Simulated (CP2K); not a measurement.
CoO:

```
CELL_PARAMETERS angstrom
3.01440 0.00000 0.00000
1.50720 2.61054 0.00000
1.50720 0.87018 2.46124
ATOMIC_POSITIONS crystal
Co 0.00000 0.00000 0.00000
O 0.50000 0.50000 0.50000
```

Program: CP2K 2026.2. Alike in all runs: task atomic charges; potentials or basis POTENTIAL_UZH Co GTH-PBE-q17, O GTH-PBE-q6; TZVP-MOLOPT-PBE-GTH basis; spin collinear, ferromagnetic start; cell as given; k mesh 11 × 11 × 11; smearing fermi-dirac 0.05 eV.

Question: Order these runs on this cell by their pressure, lowest first.
A. level PBEsol
B. level rev-vdW-DF2; cutoff of the non-local correlation (Ry) 300
C. level LDA
D. level PBE

Answer: C (-15.9 GPa), A (-9.1 GPa), B (-4.3 GPa), D (-0.3 GPa).

Caveats: the basis of atomic orbitals isn't converged, which shifts pressures, moduli and gaps; a cell with one magnetic atom can't hold antiferromagnetic order, which such compounds often take; the potentials were made for another functional, which shifts forces and pressure (some runs).

Timing: 4 timed runs behind this (inputs of 2 atoms) took 2.3 to 3.6 min of wall time each, on one thread of Arm Neoverse V2. Launch command: `OMP_NUM_THREADS=1 cp2k.psmp -i coo_charges.inp -o coo_charges.out`. The hosts were shared with other jobs, which can slow a run.
